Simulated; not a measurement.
Crystal: TaRu.

```xyz
2
Lattice="1.6541 -2.3416 0.0000 1.6541 2.3416 0.0000 0.0000 0.0000 4.1624" Properties=species:S:1:pos:R:3 pbc="T T T"
Ta    1.6541    0.0000    2.0812
Ru    0.0000    0.0000    0.0000
```

The cell comes from a database or a generator and needn't be the stable form of this composition.

Base run:

```yaml
Program: an electronic-structure code
Functional: r2SCAN
Potentials_or_basis: built-in PAW
Cutoff: "500 eV (not typed: the program's choice for these potentials)"
k_mesh: 10 × 10 × 7
Occupations: fermi-dirac, width 0.05 eV
Spin: no spin polarisation
```

Its results: band gap on the k mesh none (metal or under the smearing width); pressure -5.1 GPa.

**Question.** The run is repeated on the same cell with these changes: functional from r2SCAN to PBE; cutoff from 500 eV (not typed: the program's choice for these potentials) to 420 eV (not typed: the program's choice for these potentials); occupations from fermi-dirac, width 0.05 eV to gaussian, width 0.012 eV. What comes out?

**Answer.** Band gap on the k mesh none (metal or under the smearing width); pressure -0.8 GPa.

Caveats: spin-orbit coupling is left out, which moves the levels of the heavy elements (some runs); the PAW data sets come from PBE, with cores solved anew for the run's functional, which leaves a small shift of forces and pressure (some runs).

Wall times with 2 atoms in the input: PBE single point, 2.1 s; r2SCAN band structure, 10 s. They ran on 2 threads of Arm Neoverse V1. Launch command: `dft run input.yaml --threads 2 --pin off --max-ram 5632MiB --backend cpu --events-out ev --progress --plain --runs-dir out`. This isn't a like-for-like benchmark. The hosts were shared with other jobs. The program was a development build.
